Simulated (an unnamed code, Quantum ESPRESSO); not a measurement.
**TiRh and the effect of the pressure**

The cell as given:

```xyz
2
Lattice="3.1152 0.0000 0.0000 0.0000 3.1152 0.0000 0.0000 0.0000 3.1152" Properties=species:S:1:pos:R:3 pbc="T T T"
Rh    0.0000    0.0000    0.0000
Ti    1.5576    1.5576    1.5576
```

The cell comes from a database or a generator and needn't be the stable form of this composition.

Kept alike: task relaxation of cell and atoms; functional PBEsol; k mesh 9 × 9 × 9; occupations fermi-dirac, width 0.05 eV; no spin polarisation. Program: Quantum ESPRESSO, GBRV 1.5 PBEsol, cutoff 707 eV. The mesh is that of the run's cell of 2 atoms. No spin-orbit coupling.

```csv
"pressure, P (GPa)",volume (Å³/atom)
0,14.490
2,14.355
5,14.164
10,13.872
20,?
30,12.942
```

The relaxations keep at least the cell's symmetry (Pm-3m). For a metal such a mesh leaves the last digits unconverged. The runs follow the start's structure, whether or not it is the stable one at these pressures. P is the pressure aimed at, which the runs meet within some hundredths to tenths of a GPa.

Fit the rows shown and predict the run at 20 GPa.

Murnaghan's form V = V0 (1 + B′P/B0)^(-1/B′) through the rows shown has V0 = 14.4899, B0 = 210 GPa and B′ = 4.01 (largest miss 0.0004); at P = 20 it gives 13.367 Å³/atom. The run gave: volume 13.368 Å³/atom.

Wall times with 2 atoms in the input: PBEsol cell relaxation in the unnamed code (2 runs), 65 to 66 s each on one thread of Intel Xeon at 2.5 GHz (Skylake/Cascade Lake). Each time covers all that its run computed. The hosts were shared with other jobs. One program was a development build of the unnamed code. Quantum ESPRESSO was version 7.5.
